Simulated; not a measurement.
Crystal: TiBrO.

```
Br Ti O
1.0
     3.48700    0.00000    0.00000
     0.00000    3.78700    0.00000
     0.00000    0.00000    8.52900
Br Ti O
2 2 2
Direct
  0.00000 0.00000 0.67200
  0.50000 0.50000 0.32800
  0.50000 0.00000 0.88920
  0.00000 0.50000 0.11080
  0.00000 0.00000 0.05500
  0.50000 0.50000 0.94500
```

* Program: an electronic-structure code
* Task: single point
* Functional: PBE
* Potentials or basis: built-in PAW
* Cutoff: 420 eV (not typed: the program's choice for these potentials)
* k mesh: 8 × 7 × 3
* Occupations: fermi-dirac, width 0.05 eV
* Spin: no spin polarisation

On this cell: pressure -0.1 GPa; largest force 0.525 eV/Å; band gap on the k mesh none (metal or under the smearing width).

The same run follows on a disturbed copy (atoms moved at random, drawn with an rms of 0.05 Å):

```
Br Ti O
1.0
     3.48700    0.00000    0.00000
     0.00000    3.78700    0.00000
     0.00000    0.00000    8.52900
Br Ti O
2 2 2
Direct
  0.99077 0.99884 0.67089
  0.52158 0.48430 0.32979
  0.49602 0.00257 0.89344
  0.99653 0.49140 0.11130
  0.00774 0.01222 0.05550
  0.49543 0.50640 0.95111
```

**Question.** What does the disturbed cell give?

**Answer.** The energy (extrapolated to zero smearing) moves by +7.4 meV/atom; pressure 0.2 GPa; largest force 0.826 eV/Å; band gap on the k mesh none (metal or under the smearing width).

Forces on the atoms (eV/Å):
```
Br   0.106  0.003  0.307
Br  -0.359  0.055  0.046
Ti   0.129  0.130  0.147
Ti   0.138  0.709 -0.387
O    0.013 -0.824  0.063
O   -0.028 -0.073 -0.176
```

Stress tensor (GPa, compression positive):
```
-2.78 -0.03 -1.65
-0.03  3.25  0.41
-1.65  0.41  0.10
```

Caveats: semilocal functionals often make such compounds metallic where correlation or magnetic order opens a gap, which also shifts bond lengths; this functional lacks dispersion, which binds the layers, so the pressure and a relaxed spacing across them are unreliable (some runs).

Cost: of two timed runs behind this (PBE single point; inputs of 6 atoms), the shorter took 1.7 s of wall time and the longer 6 s, on 2 threads of AMD EPYC 9B45 (Zen 5). Launch command: `dft run input.yaml --threads 2 --pin off --max-ram 5120MiB --backend cpu --events-out ev --progress --plain --runs-dir out`. The hosts were shared with other jobs. The program was a development build.
